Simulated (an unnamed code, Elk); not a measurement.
**Where the states of MgSe lie**

```
Mg Se
1.0
     4.22147    0.00000    0.00000
    -2.11073    3.65590    0.00000
     0.00000    0.00000    6.81672
Mg Se
2 2
Direct
  0.66667 0.33333 0.49831
  0.33333 0.66667 0.99831
  0.66667 0.33333 0.87669
  0.33333 0.66667 0.37669
```

Structure from Materials Project entry mp-1018040 (possibly hypothetical), not relaxed further.

All numbers below come from Elk 11.2.3 with local patches, DFT, PBE, all-electron APW+lo, Dirac cores, scalar-relativistic bands.

The runs use a Γ-centred 8×8×4 k mesh, Fermi–Dirac smearing of 0.0272 eV, R·Kmax = 8 on the mean sphere radius, lmax = 10, no spin polarisation; local orbitals for empty d or f shells were added to the species files; the unnamed code's LAPW agrees with Elk's plain run of this crystal within 0.15 eV in the gap (where the two part, Elk's levels and gaps are left out).

States per eV and cell, averaged over 0.6 eV, from -3.3 to 5.8 eV, with energies (bin centres) from the valence-band top; empty bins are left out. The partial columns, the largest 4 alone, are parts inside the muffin-tin spheres by angular momentum, or the part between the spheres (interstitial), summed over atoms of an element.

```csv
E (eV),total,interstitial,Se p,Mg s,Mg p
-3.1,2.35,1.21,0.87,0.21,0.03
-2.5,3.49,1.76,1.34,0.29,0.05
-1.9,2.30,1.11,1.00,0.07,0.07
-1.3,3.98,1.78,1.94,0.06,0.15
-0.8,6.14,2.46,3.34,0.03,0.22
-0.2,2.48,0.92,1.44,0.00,0.07
0.4,0.01,0.00,0.01,0.00,0.00
3.3,0.06,0.04,0.01,0.01,0.00
3.9,0.46,0.30,0.04,0.04,0.02
4.4,2.94,2.06,0.18,0.22,0.14
5.0,2.88,2.00,0.19,0.23,0.13
5.6,1.96,1.31,0.19,0.16,0.08
```

Q: Which of the resolved shells contributes most in the top eV of the valence band?

A: Se p, with 55 % of all states there; Mg p follows with 3 %.

Wall-clock times with 4 atoms in the input: unnamed code, 73 s on one thread of Arm Neoverse V1. The hosts were shared, so the times are rough. The unnamed code was a development build.
